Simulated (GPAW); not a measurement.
# AlP (F-43m) in GPAW: notebook

The runs below take AlP through single point, with vdW-DF2, optB88-vdW, revPBE, vdW-DF-cx, PW91.

Program: GPAW 26.7.0. These are calculated values, not measurements. Logs are shortened: lines on timing, memory, paths and dates and some standing lists are left out, and cuts for length are marked. The log counts tension as positive stress, the text compression.

**Experimental background.**

A printed reference work, data compilation reports, for a bulk crystal of AlP at 4.2 K: band gap 2.505 eV (indirect).

How close the calculation comes is told below.

## 1. Starting point

Symmetry: F-43m, No. 216, cubic system. The conventional cell has a = 5.451 Å, b = 5.451 Å, c = 5.451 Å, α = 90.00°, β = 90.00°, γ = 90.00°. P (site symmetry -43m) is surrounded by 4 Al at 2.36 Å. Al (site symmetry -43m) has 4 P at 2.36 Å as nearest neighbours.

## 2. Single point, vdW-DF2

File run.py:

```python
from ase import Atoms
from ase.dft.bandgap import bandgap
from ase.io import write
from gpaw import GPAW, PW

atoms = Atoms(['P', 'Al'],
              cell=[[0.0, 2.7255, 2.7255],
                    [2.7255, 0.0, 2.7255],
                    [2.7255, 2.7255, 0.0]],
              scaled_positions=[[0.75, 0.75, 0.75],
                                [0.0, 0.0, 0.0]],
              pbc=True)

calc = GPAW(mode=PW(600),
            xc={'name': 'vdW-DF2', 'backend': 'libvdwxc'},
            kpts={'size': (8, 8, 8), 'gamma': True},
            occupations={'name': 'fermi-dirac', 'width': 0.05},
            nbands=11,
            convergence={'density': 1e-05, 'energy': 1e-05},
            maxiter=150,
            txt='gpaw.txt')
atoms.calc = calc
energy = atoms.get_potential_energy()
forces = atoms.get_forces()
calc.write('gs.gpw')
write('result.traj', atoms)
print(f'Energy: {energy:.6f} eV')
print('Forces (eV/A):')
print(forces.round(4))
print('Fermi level:', round(calc.get_fermi_level(), 4), 'eV')
print(f'Gap: {bandgap(calc)[0]:.4f} eV, direct: {bandgap(calc, direct=True)[0]:.4f} eV')
```

Potentials or basis: GPAW PAW data sets (gpaw-data 1.2.1), pw.

Run with:

```bash
OMP_NUM_THREADS=1 python run.py
```

gpaw.txt:

```text
__  _  _
 | _ |_)|_||  |
 |__||  | ||/\| - 26.7.0

Input parameters:
  mode=PW(ecut=600.0),
  convergence={'density': 1e-05, 'energy': 1e-05},
  kpts=MonkhorstPack(size=(8, 8, 8), gamma=True),
  maxiter=150,
  nbands=11,
  occupations=Occupations(name='fermi-dirac', width=0.05),
  xc=XC(name='vdW-DF2', backend='libvdwxc')

Diagonalizing LCAO Hamiltonian
Converting LCAO to pw mode

                    P

       Al

Atoms  # Å, Bohr magnetons
|   | symbol |        x |        y |        z |    initial magnetic moments |
|---|--------|----------|----------|----------|-----------------------------|
| 0 |      P | 4.088250 | 4.088250 | 4.088250 | ( 0.0000,  0.0000,  0.0000) |
| 1 |     Al | 0.000000 | 0.000000 | 0.000000 | ( 0.0000,  0.0000,  0.0000) |

Unit cell  # Å
| periodic |        x |        y |        z |  lengths |    angles |
|----------|----------|----------|----------|----------|-----------|
|      yes | 0.000000 | 2.725500 | 2.725500 | 3.854439 | 60.000000 |
|      yes | 2.725500 | 0.000000 | 2.725500 | 3.854439 | 60.000000 |
|      yes | 2.725500 | 2.725500 | 0.000000 | 3.854439 | 60.000000 |

Number of symmetries: 24
Symmetry operations  # r_c * U_cc + t_c -> r_c
|    | kind |            matrix            |
|----|------|------------------------------|
|  0 |  E   |  1, 0, 0,  0, 1, 0,  0, 0, 1 |
|  1 |  σ   |  1, 0, 0,  0, 0, 1,  0, 1, 0 |
|  2 |  σ   |  1, 0,-1,  0, 1,-1,  0, 0,-1 |
|  3 |  C3  |  1, 0,-1,  0, 0,-1,  0, 1,-1 |
|  4 |  C3  |  1,-1, 0,  0,-1, 1,  0,-1, 0 |
|  5 |  σ   |  1,-1, 0,  0,-1, 0,  0,-1, 1 |
|  6 |  σ   |  0, 1, 0,  1, 0, 0,  0, 0, 1 |
|  7 |  C3  |  0, 1, 0,  0, 0, 1,  1, 0, 0 |
|  8 |  C2  |  0, 1,-1,  1, 0,-1,  0, 0,-1 |
|  9 |  S4  |  0, 1,-1,  0, 0,-1,  1, 0,-1 |
| 10 |  C3  |  0, 0, 1,  1, 0, 0,  0, 1, 0 |
| 11 |  σ   |  0, 0, 1,  0, 1, 0,  1, 0, 0 |
| 12 |  S4  |  0, 0,-1,  1, 0,-1,  0, 1,-1 |
| 13 |  C3  |  0, 0,-1,  0, 1,-1,  1, 0,-1 |
| 14 |  S4  |  0,-1, 1,  1,-1, 0,  0,-1, 0 |
| 15 |  C2  |  0,-1, 1,  0,-1, 0,  1,-1, 0 |
| 16 |  C3  |  0,-1, 0,  1,-1, 0,  0,-1, 1 |
| 17 |  S4  |  0,-1, 0,  0,-1, 1,  1,-1, 0 |
| 18 |  S4  | -1, 1, 0, -1, 0, 1, -1, 0, 0 |
| 19 |  C3  | -1, 1, 0, -1, 0, 0, -1, 0, 1 |
| 20 |  C3  | -1, 0, 1, -1, 1, 0, -1, 0, 0 |
| 21 |  S4  | -1, 0, 1, -1, 0, 0, -1, 1, 0 |
| 22 |  σ   | -1, 0, 0, -1, 1, 0, -1, 0, 1 |
| 23 |  C2  | -1, 0, 0, -1, 0, 1, -1, 1, 0 |

BZ-sampling:
  Number of BZ points: 512
  Number of IBZ points: 29

  Monkhorst-Pack size: [8, 8, 8]
  Monkhorst-Pack shift: [0.0625, 0.0625, 0.0625]

K-points  # in reciprocal-cell coordinates
|     |                                coordinates |     weight |
|-----|--------------------------------------------|------------|
|   0 | (  0.00000000,   0.00000000,   0.00000000) | 0.00195312 |
|   1 | (  0.12500000,   0.12500000,   0.00000000) | 0.01171875 |
|   2 | (  0.12500000,   0.12500000,   0.12500000) | 0.01562500 |
|   3 | (  0.25000000,   0.12500000,   0.12500000) | 0.02343750 |
|   4 | (  0.25000000,   0.25000000,   0.00000000) | 0.01171875 |
|   5 | (  0.25000000,   0.25000000,   0.12500000) | 0.04687500 |
|   6 | (  0.25000000,   0.25000000,   0.25000000) | 0.01562500 |
|   7 | (  0.37500000,   0.25000000,  -0.37500000) | 0.04687500 |
|   8 | (  0.37500000,   0.25000000,   0.12500000) | 0.04687500 |
|   9 | (  0.37500000,   0.25000000,   0.25000000) | 0.04687500 |
| ... |                                            |            |
|  28 | (  0.50000000,   0.50000000,   0.50000000) | 0.00781250 |

Plane wave coefficients: 1365
Cutoff: 600.0 eV

Spin-components: 1 (collinear spins)
Bands:           11
Projectors:      10
Spin-degeneracy: 2
Datatype:        complex128

Parallelization:
  kpt:    1
  domain: 1
  band:   1

Density:
  Valence electrons: 8.0
  Components: 1
  Grid points: [24 24 24]
  Charge: 0.0  # |e|

Potential:
  Grid points: [24 24 24]

species:
  P:
    name:    Phosphorus
    Z:       15.0
    valence: 5
    core:    10
    charge:  0.0  # [|e|]
    compensation charges:
      type: gauss
      rc: 0.30  # [Å]
      lmax: 2
    cutoffs:
      filter: 1.69  # [Å]
      core: 1.81  # [Å]
    projectors
    | kind |    occ | energy [eV] | rcut [Å] |
    |------|--------|-------------|----------|
    |   3s |  2.000 |     -13.968 |    0.953 |
    |   3p |  3.000 |      -5.506 |    0.953 |
    |    s |        |      13.244 |    0.953 |
    |    p |        |      21.705 |    0.953 |
    |    d |        |       0.000 |    0.953 |

    Using partial waves for P as LCAO basis

  Al:
    name:    Aluminium
    Z:       13.0
    valence: 3
    core:    10
    charge:  0.0  # [|e|]
    compensation charges:
      type: gauss
      rc: 0.34  # [Å]
      lmax: 2
    cutoffs:
      filter: 1.91  # [Å]
      core: 2.36  # [Å]
    projectors
    | kind |    occ | energy [eV] | rcut [Å] |
    |------|--------|-------------|----------|
    |   3s |  2.000 |      -7.753 |    1.085 |
    |   3p |  1.000 |      -2.712 |    1.085 |
    |    s |        |      19.459 |    1.085 |
    |    p |        |      24.499 |    1.085 |
    |    d |        |       0.000 |    1.085 |

    Using partial waves for Al as LCAO basis

Reference energy: -15906.336924  # eV

eigensolver:
  PPCG
  Converge bands: occupied
  niter=2

density mixing:
  MSR1-Mixer
  Pratt-step length: 0.05
  Maximum mixing coefficient: 0.75
  Old densities: 10
  SVD Regularization: 0.005
  Good broyden scale: 1.0
  Trust region scale: 1.0
  Backstep threshold: 4.0
  History deletion threshold: 6.0
  Fourier metric: weight=20.0, sigma=0.015

occupation numbers:
  Fermi-Dirac:
    width: 0.0500  # eV

poisson solver:
  ecut: 4800.0  # eV

xc functional:
  name: vdW-DF2 with libvdwxc
  Mode: serial
  Semilocal: GGA_X_RPW86+LDA_C_PW with 2 nearest neighbor stencil
  Local blocksize: 48 x 48 x 48
  PAW datasets: PBE

convergence criteria:
- Maximum integral of absolute [dens]ity change: 1e-05 electrons / valence electron
- Maximum [total energy] change in last 3 cyles: 1e-05 eV / valence electron
- Maximum integral of absolute [eigenst]ate change: 4e-08 eV^2 / valence electron
maximum number of iterations: 150

SCF iterations
|iter     | |      energy | eigst |  dens |
|---------|-|-------------|-------|-------|
|iter:   1| |  -62.791728 | -0.13 |       |
|iter:   2| |  -62.723346 | -2.19 | -0.72 |
|iter:   3| |  -62.442438 | -1.46 | -0.76 |
|iter:   4| |  -62.456680 | -2.91 | -1.43 |
|iter:   5| |  -62.460318 | -3.85 | -1.93 |
|iter:   6| |  -62.460684 | -4.79 | -2.48 |
|iter:   7| |  -62.460691 | -6.34 | -3.33 |
|iter:   8| |  -62.460693c| -7.21 | -3.70 |
|iter:   9| |  -62.460693c| -7.90c| -4.91 |
|iter:  10| |  -62.460693c| -8.34c| -5.36c|

Converged in 10 steps
Energy contributions relative to reference atoms: (reference = -15906.336924)

Energy contributions:
  Kinetic:          24.266162
  Coulomb:         -21.354051
  Zero:              0.035326
  External:          0.000000
  Xc:              -65.408129
  Entropy:          -0.000000
  Spinorbit:         0.000000
  ----------------------------
  Free energy:     -62.460693
  Extrapolated:    -62.460693

dipole moment: (-6.583947, -6.583947, -6.583947)  # |e|*Ang

Fermi level: 5.241
Eigenvalues  # (at kpt = [0.000, 0.000, 0.000])
| band index |      eig [eV] | occ [0-2] |
|------------|---------------|-----------|
|          0 |        -7.159 |     2.000 |
|          1 |         4.288 |     2.000 |
|          2 |         4.288 |     2.000 |
|          3 |         4.288 |     2.000 |
|          4 |         7.797 |     0.000 |
|          5 |         9.056 |     0.000 |
|          6 |         9.056 |     0.000 |
|          7 |         9.056 |     0.000 |
|          8 |        13.318 |     0.000 |
|          9 |        13.318 |     0.000 |
|         10 |        14.759 |     0.000 |

Gap: 1.929 eV
Transition (v -> c):
  (s=0, k=0, n=3, [0.00, 0.00, 0.00]) -> (s=0, k=24, n=4, [0.50, 0.50, 0.00])
Direct/indirect transitions are different
Direct gap: 3.509 eV
Transition at: (s=0, k=0, n=3, [0.00, 0.00, 0.00])

Forces  # eV/Ang
|       x |        y |        z |
|---------|----------|----------|
| 0.00000 | -0.00000 | -0.00000 |  # P    0
| 0.00000 |  0.00000 |  0.00000 |  # Al   1

# Writing to gs.gpw (mode='')
```

Run time: 14 s. Hardware: 1 thread of Arm Neoverse V1, shared host; peak memory 0.17 GiB.

Results:

| Quantity | Value |
| --- | --- |
| Free energy | -62.4607 eV |
| Band gap on the k mesh | 1.93 eV, indirect (least direct gap 3.51 eV) |

Caveat: the PAW data sets were made with another functional, which shifts forces and pressure a little.

## 3. Single point, optB88-vdW

run.py: that of step 2 with these lines changed.

```diff
@@ -14,3 +14,3 @@
 calc = GPAW(mode=PW(600),
-            xc={'name': 'vdW-DF2', 'backend': 'libvdwxc'},
+            xc={'name': 'optB88-vdW', 'backend': 'libvdwxc'},
             kpts={'size': (8, 8, 8), 'gamma': True},
@@ -20,2 +20,3 @@
             maxiter=150,
+            legacy_gpaw=True,
             txt='gpaw.txt')
```

Potentials or basis: GPAW PAW data sets (gpaw-data 1.2.1), pw.

Run with:

```bash
OMP_NUM_THREADS=1 python run.py
```

Wall time 12 s (1 thread of Arm Neoverse V1, shared host); peak memory 0.17 GiB.

Results (log left out):

| Property | Result |
| --- | --- |
| Free energy | -27.7095 eV |
| Band gap on the k mesh | 1.67 eV, indirect (least direct gap 3.42 eV) |

Levels at points of the mesh, in eV from the valence-band top:
| k point | band 1 | band 2 | band 3 | band 4 | band 5 | band 6 | band 7 |
| --- | --- | --- | --- | --- | --- | --- | --- |
| (0.00, 0.00, 0.00) | -11.48 | 0.00 | 0.00 | 0.00 | 3.42 | 4.63 | 4.63 |
| (0.50, 0.50, 0.00) | -9.14 | -5.28 | -2.08 | -2.08 | 1.67 | 2.54 | 11.16 |
| (0.50, 0.50, 0.50) | -9.81 | -5.49 | -0.76 | -0.76 | 2.90 | 4.89 | 4.89 |

Caveat: the PAW data sets were made with another functional, which shifts forces and pressure a little.

(Continued in part 2 of 2.)
